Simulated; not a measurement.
**Two inputs for Si with Sb replacing Si**

Cell: a supercell of Si (diamond type, Fd-3m) built from a structure deposited in the COD, with the ions relaxed around the defect (PBE).

```
Sb Si
1.0
     0.00000    8.14068    8.14068
     8.14068    0.00000    8.14068
     8.14068    8.14068    0.00000
Sb Si
1 53
Direct
  0.25010 0.25010 0.25010
  0.25121 0.25121 0.58528
  0.25123 0.25123 0.91264
  0.25121 0.58528 0.25121
  0.25025 0.58334 0.58334
  0.25124 0.58524 0.91260
  0.25123 0.91264 0.25123
  0.25124 0.91260 0.58524
  0.25058 0.91657 0.91657
  0.58528 0.25121 0.25121
  0.58334 0.25025 0.58334
  0.58524 0.25124 0.91260
  0.58334 0.58334 0.25025
  0.58335 0.58335 0.58335
  0.58387 0.58387 0.91630
  0.58524 0.91260 0.25124
  0.58387 0.91630 0.58387
  0.58385 0.91631 0.91631
  0.91264 0.25123 0.25123
  0.91260 0.25124 0.58524
  0.91657 0.25058 0.91657
  0.91260 0.58524 0.25124
  0.91630 0.58387 0.58387
  0.91631 0.58385 0.91631
  0.91657 0.91657 0.25058
  0.91631 0.91631 0.58385
  0.91658 0.91658 0.91658
  0.15968 0.15968 0.15968
  0.15964 0.15964 0.52137
  0.16625 0.16625 0.83394
  0.15964 0.52137 0.15964
  0.16586 0.50062 0.50062
  0.16587 0.50063 0.83316
  0.16625 0.83394 0.16625
  0.16587 0.83316 0.50063
  0.16626 0.83390 0.83390
  0.52137 0.15964 0.15964
  0.50062 0.16586 0.50062
  0.50063 0.16587 0.83316
  0.50062 0.50062 0.16586
  0.50008 0.50008 0.50008
  0.50065 0.50065 0.83317
  0.50063 0.83316 0.16587
  0.50065 0.83317 0.50065
  0.50035 0.83333 0.83333
  0.83394 0.16625 0.16625
  0.83316 0.16587 0.50063
  0.83390 0.16626 0.83390
  0.83316 0.50063 0.16587
  0.83317 0.50065 0.50065
  0.83333 0.50035 0.83333
  0.83390 0.83390 0.16626
  0.83333 0.83333 0.50035
  0.83332 0.83332 0.83332
```

Atom numbers follow the list; atoms alike are taken as one site, whose name carries the number of the first.

Reference run. Level of theory: DFT, PBE, plane waves and PAW, scalar-relativistic, collinear spin, 420 eV cutoff, Γ-centred 2×2×2 k-points, Fermi–Dirac smearing 0.01 eV. Start moments as typed (μB): 1 on each Sb, none on the rest.

Question: The input is changed as follows: `scf.occupations.width`: 0.01 → not typed; `scf.occupations.method`: fermi_dirac → tetrahedron_uncorrected. What happens to V_zz (10²¹ V/m²) and η?

Answer: 

```tsv
site	atom	V_zz reference	η reference	V_zz changed	η changed
Sb	1	0.008	0.00	0.008	0.00
Si2	2	0.49	0.46	0.48	0.52
Si5	5	-0.17	0.01	-0.16	0.01
Si9	9	-0.15	0.01	-0.13	0.01
Si15	15	-0.13	0.82	-0.12	0.75
Si28	28	4.18	0.00	4.13	0.00
Si30	30	0.035	0.52	-0.029	0.38
Si32	32	-0.28	0.33	-0.26	0.30
```

The largest change of V_zz along a kept axis is on Si28, from 4.18 to 4.13. In per cent, |V_zz| changes by -1 on Si (all sites that start above 2). On Si30 the largest principal value lies along another axis in the second run, so the two V_zz can't be compared directly. Other sites with |V_zz| of 0.02 or less aren't listed. New warnings: band table not solved further.

On the reference run: The defect repeats with the cell of 54 atoms, so it feels its images: sites between two images don't show the values beside a lone defect, and zeros or small values of η there can come from the images' arrangement. The centre was started off its lattice site, so that it could distort. The defect cell has no gap above 0.1 eV on its mesh, so the values can hang on the smearing and the k-mesh. Without spin–orbit coupling (the program notes it for Sb) the gradients can shift by some per cent, and by up to a factor of two, as the program warns. The start moments die out, and the run ends without spin.

Time and hardware: of two timed runs behind this (inputs of 54 atoms), the shorter needed 98 s of wall time and the longer 3.7 min, on 4 threads of Arm Neoverse N1. Launch command: `dft run input.yaml --threads 4 --pin off --max-ram 8192MiB --backend cpu --events-out ev --progress --plain --runs-dir out`. The hosts were shared, so the times are rough. The program was a development build.
